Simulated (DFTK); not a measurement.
# GaN (F-43m) in DFTK: notebook, part 2 of 2

DFTK 0.8.2.

### Step 5. Band structure, r2SCAN

The input, run.jl:

```julia
using DFTK
using PseudoPotentialData
using Unitful, UnitfulAtomic
using LinearAlgebra, Printf
include("save.jl")
disable_threading()

lines = readlines("GaN.cif")
tag(name) = parse(Float64, split(only(filter(startswith(name), lines)))[2])
a, b, c = tag.(["_cell_length_a", "_cell_length_b", "_cell_length_c"])
α, β, γ = deg2rad.(tag.(["_cell_angle_alpha", "_cell_angle_beta", "_cell_angle_gamma"]))
cx, cy  = cos(β), (cos(α) - cos(β) * cos(γ)) / sin(γ)
lattice = austrip(1u"Å") * [a b*cos(γ) c*cx; 0 b*sin(γ) c*cy; 0 0 c*sqrt(1 - cx^2 - cy^2)]
sites     = split.(lines[findlast(startswith("_atom_site_"), lines)+1:end])
symbols   = [Symbol(s[2]) for s in sites]
positions = [parse.(Float64, s[5:7]) for s in sites]
pseudopotentials = Dict(:Ga => "Ga.upf", :N => "N.upf")
elements = Dict(s => ElementPsp(s, pseudopotentials; rcut=10.0) for s in unique(symbols))
atoms    = [elements[s] for s in symbols]

build_model(lattice, positions; symmetries=true) =
    model_DFT(lattice, atoms, positions;
              functionals=r2SCAN(),
              temperature=austrip(0.05u"eV"),
              smearing=Smearing.FermiDirac(),
              symmetries)
Ecut  = 45.0  # hartree
kgrid = [8, 8, 8]
tol   = 1e-6
to_GPa = ustrip(uconvert(u"GPa", 1u"hartree/bohr^3"))

model = build_model(lattice, positions)
basis = PlaneWaveBasis(model; Ecut, kgrid)
display(basis)
scfres = self_consistent_field(basis;
                               tol,
                               nbandsalg=AdaptiveBands(model; n_bands_converge=14),
                               solver=ScfAndersonSolver())
display(scfres.energies)
@printf "Fermi level: %.6f eV\n" ustrip(auconvert(u"eV", something(scfres.εF, NaN)))
forces = compute_forces_cart(scfres)
println("Forces (eV/Å)")
for (s, f) in zip(symbols, forces)
    @printf "%-3s %12.6f %12.6f %12.6f\n" s ustrip.(auconvert.(u"eV/Å", f))...
end
stress = compute_stresses_cart(scfres)
println("Stress (GPa)")
display(round.(stress * to_GPa; digits=4))
println("Levels at the first k-point (eV): ", round.(ustrip.(auconvert.(u"eV", scfres.eigenvalues[1][1:scfres.n_bands_converge])); digits=4))
save_scf!(scfres; forces, stress)

points = Dict("G" => [0.0, 0.0, 0.0], "K" => [0.375, 0.375, 0.75], "L" => [0.5, 0.5, 0.5], "U" => [0.625, 0.25, 0.625], "W" => [0.5, 0.25, 0.75], "X" => [0.5, 0.0, 0.5])
segments = [("G", "X", 7), ("X", "W", 4), ("W", "K", 3), ("K", "G", 7), ("G", "L", 6), ("L", "U", 4), ("U", "W", 3), ("W", "L", 5), ("L", "K", 4), ("U", "X", 3)]
kcoords = vcat([[points[a] + t * (points[b] - points[a]) for t in range(0, 1, n)] for (a, b, n) in segments]...)
bands = compute_bands(scfres, ExplicitKpoints(kcoords); n_bands=16, tol=1e-5)
for (k, ε) in zip(bands.basis.kpoints, bands.eigenvalues)
    @printf "%d %8.4f %8.4f %8.4f " k.spin k.coordinate...
    println(join([@sprintf("%9.4f", e) for e in ustrip.(auconvert.(u"eV", ε .- scfres.εF))]))
end
results["band_energies"] = rows(bands.eigenvalues); results["band_kpoints"] = rows(kcoords)
```

The input, GaN.cif:

```cif
data_GaN
_cell_length_a 3.18693112
_cell_length_b 3.18693112
_cell_length_c 3.18693112
_cell_angle_alpha 60.00000000
_cell_angle_beta 60.00000000
_cell_angle_gamma 60.00000000
_space_group_name_H-M_alt 'P1'
_space_group_name_Hall 'P 1'
_space_group_IT_number 1
loop_
_space_group_symop_operation_xyz
'x,y,z'
loop_
_atom_site_label
_atom_site_type_symbol
_atom_site_symmetry_multiplicity
_atom_site_Wyckoff_symbol
_atom_site_fract_x
_atom_site_fract_y
_atom_site_fract_z
_atom_site_occupancy
Ga1 Ga 1 a 0.0000000000 0.0000000000 0.0000000000 1
N1 N 1 a 0.2500000000 0.2500000000 0.2500000000 1
```

Potentials or basis: SG15 1.2 (PBE).

Run with:

```sh
$ julia --threads=1 run.jl  # save.jl only writes the numbers to a file and isn't shown; printed stress counts tension as positive
```

Output:

```text
PlaneWaveBasis discretization:

    Ecut                 : 45.0 Ha
    fft_size             : (40, 40, 40), 64000 total points
    kgrid                : MonkhorstPack([8, 8, 8])
    num.   red. kpoints  : 512
    num. irred. kpoints  : 43

    Discretized Model(mgga_x_r2scan+mgga_c_r2scan, 3D):
        lattice (in Bohr)    : [6.02243   , 3.01121   , 3.01121   ]
                               [0         , 5.21557   , 1.73852   ]
                               [0         , 0         , 4.91729   ]
        unit cell volume     : 154.45 Bohr³

        atoms                : GaN
        atom potentials      : ElementPsp(:Ga, "Ga.upf")
                               ElementPsp(:N, "N.upf")

        num. electrons       : 18
        spin polarization    : none
        temperature          : 0.0018375 Ha
        smearing             : DFTK.Smearing.FermiDirac()

        terms                : Kinetic()
                               AtomicLocal()
                               AtomicNonlocal()
                               Ewald(nothing)
                               PspCorrection()
                               Hartree()
                               Xc(mgga_x_r2scan, mgga_c_r2scan)
                               Entropy()
n     Energy            log10(ΔE)   log10(Δρ)   log10(Δτ)   Diag
---   ---------------   ---------   ---------   ---------   ----
  1   -74.92610466392                   -0.56        1.26    5.0
  2   -75.03347279622       -0.97       -1.37        0.79    2.2
  3   -75.03527949751       -2.74       -1.81       -0.99    2.1
  4   -75.03545094099       -3.77       -2.40       -2.11    1.7
  5   -75.03545696146       -5.22       -2.76       -2.14    2.3
  6   -75.03545852676       -5.81       -3.18       -2.93    1.7
  7   -75.03545866315       -6.87       -3.98       -3.00    1.9
  8   -75.03545867463       -7.94       -4.54       -3.77    2.2
  9   -75.03545867518       -9.26       -5.20       -4.71    2.0
 10   -75.03545867520      -10.70       -5.91       -5.02    2.2
 11   -75.03545867520      -12.33       -6.58       -5.62    2.3
Energy breakdown (in Ha):
    Kinetic             67.5564050
    AtomicLocal         -54.9411589
    AtomicNonlocal      -43.3494175
    Ewald               -58.3371586
    PspCorrection       3.9541780
    Hartree             21.1049021
    Xc                  -11.0232088
    Entropy             -0.0000000

    total               -75.035458675204
Fermi level: 5.370342 eV
Forces (eV/Å)
Ga      0.000000    -0.000000    -0.000000
N       0.000000    -0.000000    -0.000000
Stress (GPa)
3×3 StaticArraysCore.SMatrix{3, 3, Float64, 9} with indices SOneTo(3)×SOneTo(3):
  2.2057  -0.0     -0.0
 -0.0      2.2057   0.0
 -0.0     -0.0      2.2057
Levels at the first k-point (eV): [-12.4962, -8.9976, -8.9976, -8.9976, -8.6235, -8.6235, 4.4354, 4.4354, 4.4354, 6.3053, 15.1939, 15.1939, 15.1939, 22.6427]
1   0.0000   0.0000   0.0000  -17.8666 -14.3680 -14.3680 -14.3680 -13.9939 -13.9939  -0.9350  -0.9350  -0.9350   0.9350   9.8235   9.8235   9.8235  17.2724  18.9202  18.9202
1   0.0833   0.0000   0.0833  -17.7595 -14.3490 -14.3478 -14.3478 -14.0021 -13.9883  -1.8163  -1.1724  -1.1724   1.8517   9.1949  10.0806  10.0806  15.9341  18.3479  19.4096
1   0.1667   0.0000   0.1667  -17.4677 -14.2909 -14.2909 -14.2807 -14.0126 -13.9729  -3.1765  -1.7739  -1.7739   3.1970   7.9192  10.7641  10.7641  13.1742  20.4724  20.5730
1   0.2500   0.0000   0.2500  -17.0828 -14.2086 -14.2086 -14.2019 -13.9519 -13.9133  -4.5313  -2.5112  -2.5112   4.0173   6.8198  11.4418  11.6977  11.6977  21.3413  22.1499
1   0.3333   0.0000   0.3333  -16.7407 -14.2140 -14.1204 -14.1204 -13.9310 -13.5272  -5.8096  -3.1795  -3.1795   3.7286   6.3933  10.9952  12.6963  12.6963  22.3371  22.5405
1   0.4167   0.0000   0.4167  -16.5355 -14.2454 -14.0516 -14.0516 -13.9156 -13.0015  -6.8552  -3.6366  -3.6366   3.1001   6.1942  11.3717  13.5210  13.5210  21.8785  23.9721
[... 38 lines left out ...]
1   0.5625   0.1250   0.5625  -16.4748 -14.2430 -14.0510 -14.0393 -13.9223 -12.6458  -7.2084  -4.4335  -3.6513   3.4450   6.5729  11.4975  13.4118  13.4850  22.1336  23.3212
1   0.5000   0.0000   0.5000  -16.4717 -14.2586 -14.0254 -14.0254 -13.9100 -12.7288  -7.2975  -3.7984  -3.7984   2.8423   6.1044  11.6399  13.8553  13.8553  21.5834  24.9257
```

Results:

* Free energy: -2041.8188 eV
* Pressure: -2.2 GPa
* Band gap on the k mesh: 1.87 eV, direct
* Band gap along the path: 1.87 eV, direct

Levels at the corners of the path, in eV from the valence-band top:
| point | band 5 | band 6 | band 7 | band 8 | band 9 | band 10 | band 11 | band 12 | band 13 | band 14 |
| --- | --- | --- | --- | --- | --- | --- | --- | --- | --- | --- |
| Γ | -13.06 | -13.06 | 0.00 | 0.00 | 0.00 | 1.87 | 10.76 | 10.76 | 10.76 | 18.21 |
| X | -12.97 | -11.79 | -6.36 | -2.86 | -2.86 | 3.78 | 7.04 | 12.57 | 14.79 | 14.79 |
| W | -13.05 | -11.50 | -5.96 | -3.83 | -3.78 | 6.80 | 8.83 | 10.77 | 11.93 | 15.96 |
| K | -13.02 | -11.61 | -6.12 | -4.40 | -2.31 | 5.46 | 8.33 | 11.86 | 13.57 | 14.25 |
| Γ | -13.06 | -13.06 | 0.00 | 0.00 | 0.00 | 1.87 | 10.76 | 10.76 | 10.76 | 18.21 |
| L | -13.01 | -12.10 | -7.28 | -1.04 | -1.04 | 4.89 | 9.46 | 10.90 | 10.90 | 16.44 |
| U | -13.02 | -11.61 | -6.12 | -4.40 | -2.31 | 5.46 | 8.33 | 11.86 | 13.57 | 14.25 |
| W | -13.05 | -11.50 | -5.96 | -3.83 | -3.78 | 6.80 | 8.83 | 10.77 | 11.93 | 15.96 |
| L | -13.01 | -12.10 | -7.28 | -1.04 | -1.04 | 4.89 | 9.46 | 10.90 | 10.90 | 16.44 |
| K | -13.02 | -11.61 | -6.12 | -4.40 | -2.31 | 5.46 | 8.33 | 11.86 | 13.57 | 14.25 |
| U | -13.02 | -11.61 | -6.12 | -4.40 | -2.31 | 5.46 | 8.33 | 11.86 | 13.57 | 14.25 |
| X | -12.97 | -11.79 | -6.36 | -2.86 | -2.86 | 3.78 | 7.04 | 12.57 | 14.79 | 14.79 |

Caveat: the potentials were made for another functional, which shifts forces and pressure.

### Step 6. Equation of state, BLYP

The input, run.jl:

```julia
using DFTK
using PseudoPotentialData
using Unitful, UnitfulAtomic
using LinearAlgebra, Printf
include("save.jl")
disable_threading()

lines     = readlines("POSCAR")
lattice   = austrip(1u"Å") * parse(Float64, lines[2]) * hcat([parse.(Float64, split(l)) for l in lines[3:5]]...)
symbols   = vcat([fill(Symbol(s), parse(Int, n)) for (s, n) in zip(split(lines[6]), split(lines[7]))]...)
positions = [parse.(Float64, split(l)[1:3]) for l in lines[9:8+length(symbols)]]
pseudopotentials = PseudoFamily("dojo.nc.sr.pbe.v0_5.stringent.upf")
elements = Dict(s => ElementPsp(s, pseudopotentials) for s in unique(symbols))
atoms    = [elements[s] for s in symbols]

build_model(lattice, positions; symmetries=true) =
    model_DFT(lattice, atoms, positions;
              functionals=[:gga_x_b88, :gga_c_lyp],
              temperature=austrip(0.05u"eV"),
              smearing=Smearing.FermiDirac(),
              symmetries)
Ecut  = 57.0  # hartree
kgrid = [6, 6, 6]
tol   = 1e-6
to_GPa = ustrip(uconvert(u"GPa", 1u"hartree/bohr^3"))

results["points"] = []
for scale in [0.94, 0.96, 0.98, 1.0, 1.02, 1.04, 1.06]
    println("\n=== scale = ", scale)
    model = build_model(cbrt(scale) * lattice, positions)
    basis = PlaneWaveBasis(model; Ecut, kgrid)
    t0 = time()
    scfres = self_consistent_field(basis;
                                   tol,
                                   nbandsalg=AdaptiveBands(model; n_bands_converge=18))
    seconds = time() - t0
    @printf "SCF: %d iterations, %.1f s\n" scfres.n_iter seconds
    forces = compute_forces_cart(scfres)
    stress = compute_stresses_cart(scfres)
    @printf "V = %.5f Å^3  F = %.8f Ha  max force = %.5f eV/Å  p = %.4f GPa\n" ustrip(auconvert(u"Å^3", model.unit_cell_volume)) scfres.energies.total ustrip(auconvert(u"eV/Å", maximum(norm, forces))) (-tr(stress) / 3 * to_GPa)
    push!(results["points"], save_scf!(scfres; forces, stress, d=Dict{String,Any}("seconds" => seconds, "n_matvec" => get(scfres, :n_matvec, 0))))
end

# third-order Birch-Murnaghan fit in x = V^(-2/3)
V = [0.94, 0.96, 0.98, 1.0, 1.02, 1.04, 1.06] * abs(det(lattice))
E = [p["total"] for p in results["points"]]
x = V .^ (-2 / 3)
c = [x .^ 0 x x .^ 2 x .^ 3] \ E
Δ = c[3]^2 - 3c[2] * c[4]
if Δ > 0
    x0 = (-c[3] + sqrt(Δ)) / 3c[4]
    B0 = 4 / 9 * x0^(7 / 2) * (2c[3] + 6c[4] * x0)
    @printf "V0 = %.4f Å^3  B0 = %.2f GPa\n" ustrip(auconvert(u"Å^3", x0^(-3 / 2))) B0 * to_GPa
end
```

The input, POSCAR:

```
GaN
1.0
    0.0000000000      2.2535006075      2.2535006075
    2.2535006075      0.0000000000      2.2535006075
    2.2535006075      2.2535006075      0.0000000000
Ga N
1 1
Direct
    0.0000000000      0.0000000000      0.0000000000
    0.2500000000      0.2500000000      0.2500000000
```

Potentials or basis: dojo.nc.sr.pbe.v0_5.stringent.upf (PBE).

Run with:

```sh
$ julia --threads=1 run.jl  # save.jl only writes the numbers to a file and isn't shown; printed stress counts tension as positive
```

Output:

```text
=== scale = 0.94
n     Energy            log10(ΔE)   log10(Δρ)   Diag
---   ---------------   ---------   ---------   ----
  1   -258.4109724366                   -0.46    6.0
  2   -258.5698215821       -0.80       -0.91    3.0
  3   -258.5859463338       -1.79       -1.55    3.0
  4   -258.5863802269       -3.36       -2.15    2.0
  5   -258.5864205375       -4.39       -2.82    1.6
  6   -258.5864222498       -5.77       -3.33    2.2
  7   -258.5864223506       -7.00       -3.63    2.3
  8   -258.5864223854       -7.46       -4.14    1.9
  9   -258.5864223873       -8.71       -4.74    2.1
 10   -258.5864223874      -10.02       -5.31    1.5
[... 67 further cycles ...]
  2   -258.5889056253       -0.77       -1.16    2.6
  3   -258.5935644468       -2.33       -1.70    2.2
  4   -258.5937604123       -3.71       -2.30    2.0
  5   -258.5937693854       -5.05       -2.76    1.5
  6   -258.5937709211       -5.81       -3.23    2.0
  7   -258.5937710248       -6.98       -3.77    1.8
  8   -258.5937710382       -7.87       -3.92    2.1
  9   -258.5937710432       -8.30       -4.63    1.9
 10   -258.5937710434       -9.62       -5.69    2.0
 11   -258.5937710434      -11.27       -6.27    3.0
SCF: 11 iterations
V = 24.26101 Å^3  F = -258.59377104 Ha  max force = 0.00000 eV/Å  p = 0.4828 GPa
V0 = 24.3481 Å^3  B0 = 155.61 GPa
```

Hardware: 1 thread of Intel Xeon Platinum 8488C (Sapphire Rapids), shared host.

What came out:

- Equilibrium volume: 12.17 Å³/atom (rough: see the caveat)
- Bulk modulus: 156 GPa (rough)

Energy against volume, from the lowest point:
```
volume (Å³/atom)  energy (meV/atom)
          10.757              99.98
          10.986              67.65
          11.215              42.46
          11.444              23.70
          11.673              10.74
          11.902               3.01
          12.131               0.00
```

Caveat: the k mesh is coarse (spacing up to 0.40 Å⁻¹), so the values aren't converged; the minimum lies near or beyond the end of the volumes run; the potentials were made for another functional, which shifts forces and pressure.

### Step 7. Overview

```csv
task,level,potentials or basis,k mesh,cutoff (eV),valence electrons,SCF solver,mesh quality,gap on the mesh (eV)
band structure,PBEsol,"cp2k.nc.sr.pbe.v0_1.largecore.gth (PBE, GTH, large core)",10 × 10 × 10,1633,"Ga 3, N 5",-,not flagged,2.00
band structure,LDA,"cp2k.nc.sr.lda.v0_1.largecore.gth (LDA, GTH, large core)",10 × 10 × 10,1633,"Ga 3, N 5",-,not flagged,2.23
band structure,BJ06,"cp2k.nc.sr.pbe.v0_1.largecore.gth (PBE, GTH, large core)",7 × 7 × 7,2122,"Ga 3, N 5",ScfAndersonSolver,not flagged,2.72
band structure,r2SCAN,SG15 1.2 (PBE),8 × 8 × 8,1225,"Ga 13, N 5",ScfAndersonSolver,not flagged,1.87
equation of state,BLYP,dojo.nc.sr.pbe.v0_5.stringent.upf (PBE),6 × 6 × 6,1551,"Ga 21, N 5",-,coarse,-
```

Alike in all rows: no spin polarisation; cell as given; smearing fermi-dirac 0.05 eV.

Caveats: some runs use coarse meshes; the potentials were made for another functional, which shifts forces and pressure (some runs); this set keeps more shells in the core, which shifts pressures and gaps (some runs); the program leaves the constant c of mgga_x_tb09 at 1, so the potential is Becke-Johnson's (BJ06) and not Tran and Blaha's, with levels but no total energy (some runs); the program warned that the kinetic-energy density falls under its von Weizsäcker bound, which can give unphysical results (some runs); the minimum lies near or beyond the end of the volumes run (some runs).

Total energies depend on the potentials used, so only differences within one code and one set of settings carry meaning.

### Step 8. Against experiment

Step 2. Measured gap of GaN: 3.299 eV (direct; 0 K; a printed reference work, textbook). This calculation gives 2.00 eV (-1.30 eV). Spin-orbit coupling on Ga is left out. The value is that of PBEsol, without temperature or zero-point motion. Semilocal functionals fall short of measured gaps as a rule. The cell is a database's relaxed one, not the measured one, which moves gaps too.

Step 3. Measured gap of GaN: 3.299 eV (direct; 0 K; a printed reference work, textbook). This calculation gives 2.23 eV (-1.07 eV). Spin-orbit coupling on Ga is left out. The value is that of LDA, without temperature or zero-point motion. Semilocal functionals fall short of measured gaps as a rule. The cell is a database's relaxed one, not the measured one, which moves gaps too.

Step 4. A measured gap of GaN is 3.299 eV (direct; 0 K; a printed reference work, textbook); the calculated 2.72 eV misses it by -0.58 eV. Spin-orbit coupling on Ga is left out. The value is that of BJ06, without temperature or zero-point motion. The cell is a database's relaxed one, not the measured one, which moves gaps too.

Step 5. A measured gap of GaN is 3.299 eV (direct; 0 K; a printed reference work, textbook); the calculated 1.87 eV misses it by -1.43 eV. Spin-orbit coupling on Ga is left out. The value is that of r2SCAN, without temperature or zero-point motion. The cell is a database's relaxed one, not the measured one, which moves gaps too.
